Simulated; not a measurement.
**FeI₂**

The computed numbers are results of r²SCAN, scalar-relativistic (collinear spin) in a plane-wave PAW code at 500 eV, 10×10×6 k-mesh, Gaussian smearing of 0.05 eV. The datasets are the program's generated set soft_2.

```
CELL_PARAMETERS angstrom
4.05857 0.00000 0.00000
-2.02929 3.51483 0.00000
0.00000 0.00000 6.99056
ATOMIC_POSITIONS crystal
Fe 0.00000 0.00000 0.00000
I 0.33333 0.66667 0.23010
I 0.66667 0.33333 0.76990
```

The chain of runs began from a cell as deposited in COD, expanded in volume. Of that entry: the entry's cell lengths or inner coordinates differ somewhat from later room-temperature determinations.

The geometry is fixed. Moments are started on Fe in several ways. q is the propagation vector of an order in a doubled cell, in units of this cell's reciprocal vectors; doubled cells take an equivalent mesh or are counted from a ferromagnetic run in the same cell, unless said otherwise. Energies count from the first row, the state in which the cell was relaxed.

**Question.** Rank the starts by the energy at which they end, lowest first (meV/atom from the last run of the relaxation).
A. no spin polarisation
B. ferromagnetic
C. antiparallel, q = (0, 1/2, 0)

**Answer.** C (-13.8), B (0.0), A (509.4).

```
                        start  largest typed moment (μB)  ΔE (meV/atom)  gap on the mesh (eV)  P (GPa)  final spin moments (μB)
                ferromagnetic                       3.91            0.0                  0.68      0.1          Fe 3.56; I 0.13
         no spin polarisation                       0.00          509.4                  1.29     -6.2                     none
antiparallel, q = (0, 1/2, 0)                       4.00          -13.8                  0.49      0.1           Fe 3.55, -3.55
```

2 further starts are left out (unconverged or without a whole record).

One antiparallel order alone stands against the parallel one, so the ranking is far from complete.

The atoms aren't at rest in: no spin polarisation (forces up to 1.30 eV/Å), so relaxing would lower that row.

Without spin polarisation the pressure is 6.3 GPa lower than in the lowest state, so the magnetic solution wants the larger cell: the states differ in which orbitals are filled and how they bond.

Only orders that fit these small cells were tried, so the real crystal's order may be another.

Semilocal functionals underestimate band gaps, commonly by a third or more. These numbers lack spin–orbit coupling. Site moments are of spin, integrated over atomic spheres. The structure is built of weakly bound layers, and this functional has no dispersion term, so their spacing and all that hangs on it (volume, the soft elastic constants, low modes, dielectric constants) are poorly given.

Wall times, where recorded: r2SCAN single point (2 runs, 3 to 6 atoms), 5.7 s to 1.8 min each; r2SCAN fixed-volume relaxation (3 atoms), 74 s. They ran on 4 threads of Intel Xeon Platinum 8488C (Sapphire Rapids). Launch command: `dft run input.yaml --threads 4 --pin off --max-ram 7168MiB --backend cpu --events-out ev --progress --plain --runs-dir out`. This isn't a like-for-like benchmark. The hosts were shared with other jobs. The program was a development build.
